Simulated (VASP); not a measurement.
**A VASP 6.6.1 single-point calculation on CsCl**

INCAR

```
LREAL = .FALSE.
NBANDS = 15
ISIF = 2
LCHARG = .FALSE.
IBRION = -1
ENCUT = 520
NSW = 0
EDIFF = 1E-7
ISMEAR = -1
GGA = PE
PREC = Accurate
NELM = 78
LWAVE = .FALSE.
LASPH = .TRUE.
SIGMA = 0.02
```

KPOINTS

```
KPOINTS created by Atomic Simulation Environment
0
Monkhorst-Pack
6 6 6
0 0 0
```

POSCAR

```
Cs Cl
 1.0000000000000000
     0.0000000000000000    3.4656735410000001    3.5020953324000001
     3.4656735410000001    0.0000000000000000    3.5020953324000001
     3.4656735410000001    3.4656735410000001    0.0000000000000000
 Cs  Cl
   1   1
Cartesian
  0.0000000000000000  0.0000000000000000  0.0000000000000000
  3.4656735409999997  3.4656735409999997  3.5020953324000001
```

The recommended PBE PAW datasets give the neutral cell 16 valence electrons.

Command

```
mpirun -np 1 vasp_std
```

OSZICAR

```
N       E                     dE             d eps       ncg     rms          rms(c)
DAV:   1     0.942711200691E+02    0.94271E+02   -0.64259E+03  1890   0.893E+02
DAV:   2     0.853388522681E+00   -0.93418E+02   -0.84299E+02  2825   0.156E+02
DAV:   3    -0.698380330089E+01   -0.78372E+01   -0.78054E+01  2513   0.505E+01
DAV:   4    -0.706224203515E+01   -0.78439E-01   -0.78427E-01  2303   0.621E+00
DAV:   5    -0.706327712060E+01   -0.10351E-02   -0.10351E-02  2583   0.724E-01    0.248E+00
DAV:   6    -0.663815012878E+01    0.42513E+00   -0.57965E-01  2310   0.391E+00    0.178E+00
DAV:   7    -0.660790311766E+01    0.30247E-01   -0.17410E-01  2492   0.203E+00    0.117E+00
DAV:   8    -0.662355610274E+01   -0.15653E-01   -0.19182E-02  1967   0.892E-01    0.216E-01
DAV:   9    -0.662501297615E+01   -0.14569E-02   -0.37850E-03  2443   0.313E-01    0.128E-01
DAV:  10    -0.662596715850E+01   -0.95418E-03   -0.81255E-04  1967   0.183E-01    0.289E-02
DAV:  11    -0.662600344892E+01   -0.36290E-04   -0.53534E-05  2394   0.465E-02    0.991E-03
DAV:  12    -0.662601240495E+01   -0.89560E-05   -0.14697E-05  1967   0.261E-02    0.225E-03
DAV:  13    -0.662601260179E+01   -0.19684E-06   -0.24209E-07  2660   0.314E-03    0.191E-03
DAV:  14    -0.662601270717E+01   -0.10538E-06   -0.23328E-07  2009   0.300E-03    0.252E-04
DAV:  15    -0.662601267433E+01    0.32842E-07   -0.81945E-09  1456   0.671E-04
   1 F= -.66260127E+01 E0= -.66260127E+01  d E =-.141378E-11
```

Standard output (part)

```
POSCAR found type information on POSCAR CsCl
 POSCAR found :  2 types and       2 ions
 LDA part: xc-table for (Slater+PW92), standard interpolation
 POSCAR, INCAR and KPOINTS ok, starting setup
 WAVECAR not read
 entering main loop
```

From OUTCAR

```
k-points           NKPTS =     63   k-points in BZ     NKDIM =     63   number of bands    NBANDS=     15

   NELECT =      16.0000    total number of electrons

   dimension x,y,z NGX =    40 NGY =   40 NGZ =   36
   dimension x,y,z NGXF=    80 NGYF=   80 NGZF=   72

  energy-cutoff  :      520.00
  volume of cell :       84.13
      direct lattice vectors                 reciprocal lattice vectors
     0.000000000  3.465673541  3.502095332    -0.144272100  0.144272100  0.142771670
     3.465673541  0.000000000  3.502095332     0.144272100 -0.144272100  0.142771670
     3.465673541  3.465673541  0.000000000     0.144272100  0.144272100 -0.142771670

 k-points in reciprocal lattice and weights: KPOINTS created by Atomic Simulation Env
   0.08333333  0.08333333  0.08333333       0.009
   0.25000000  0.08333333  0.08333333       0.019
   0.41666667  0.08333333  0.08333333       0.019
  -0.41666667  0.08333333  0.08333333       0.019
  -0.25000000  0.08333333  0.08333333       0.019
  -0.08333333  0.08333333  0.08333333       0.019
   0.25000000  0.25000000  0.08333333       0.009
   0.41666667  0.25000000  0.08333333       0.019
   ...

 E-fermi :  -0.9762

 k-point     1 :       0.0833    0.0833    0.0833
  band No.  band energies     occupation
      1     -20.3822      2.00000
      2     -13.3872      2.00000
      3      -7.1068      2.00000
      4      -7.1007      2.00000
      5      -7.0982      2.00000
      6      -1.5590      2.00000
      7      -1.5318      2.00000
      8      -1.5223      2.00000
      9       3.6523      0.00000
     10       5.5162      0.00000
     11       5.6276      0.00000
     12       5.6591      0.00000
     13       6.5657      0.00000
     14       6.6247      0.00000
     15       9.6548      0.00000

 k-point     2 :       0.2500    0.0833    0.0833
  band No.  band energies     occupation
      1     -20.3707      2.00000
      2     -13.4061      2.00000
      3      -7.1524      2.00000
      4      -7.1208      2.00000
      5      -7.0887      2.00000
      6      -1.8063      2.00000
      7      -1.6888      2.00000
      8      -1.5370      2.00000
      9       4.3490      0.00000
     10       5.3512      0.00000
     11       5.9211      0.00000
     12       6.2595      0.00000
     13       6.9758      0.00000
     14       7.2357      0.00000
     15      10.7628      0.00000

 k-point     3 :       0.4167    0.0833    0.0833
  band No.  band energies     occupation
      1     -20.3527      2.00000
      2     -13.4355      2.00000
      3      -7.2086      2.00000
      4      -7.1409      2.00000
      5      -7.1006      2.00000
      6      -2.0499      2.00000
      7      -1.8391      2.00000
      8      -1.7188      2.00000
      9       5.3433      0.00000
     10       5.7598      0.00000
     11       6.7303      0.00000
     12       7.0384      0.00000
     13       8.0678      0.00000
     14       8.3069      0.00000
     15      10.0434      0.00000

 ...

  Total        0.4452212      0.4452212      0.2830640      0.0000000      0.0000000     -0.0000000
  in kB        8.4791666      8.4791666      5.3909085      0.0000000      0.0000000     -0.0000000
  external PRESSURE =       7.4497472 kB  Pullay stress =       0.0000000 kB

 POSITION                                       TOTAL-FORCE (eV/Angst)
 -----------------------------------------------------------------------------------
      0.00000      0.00000      0.00000         0.000000      0.000000      0.000000
      3.46567      3.46567      3.50210         0.000000     -0.000000      0.000000
 -----------------------------------------------------------------------------------
    total drift:                                0.000000     -0.000000      0.000000

  FREE ENERGIE OF THE ION-ELECTRON SYSTEM (eV)
  ---------------------------------------------------
  free  energy   TOTEN  =        -6.6260126743 eV

  energy  without entropy=       -6.6260126743  energy(sigma->0) =       -6.62601267
```

It converged. Results: gap between bands v and c on the k mesh 5.15 eV; least direct gap on the k mesh 5.17 eV; pressure 0.7 GPa. Band v is the last that the valence electrons fill when counted band by band, and c is the next.

The shifted mesh misses Γ, so a band edge there is missed.

On sound settings PBE gives a gap of 4.96 eV on its mesh and a pressure of 0.7 GPa for the intended cell.

The run took about 93 s on one core of a shared host (Intel Xeon Platinum 8488C) and held 0.26 GiB at most.
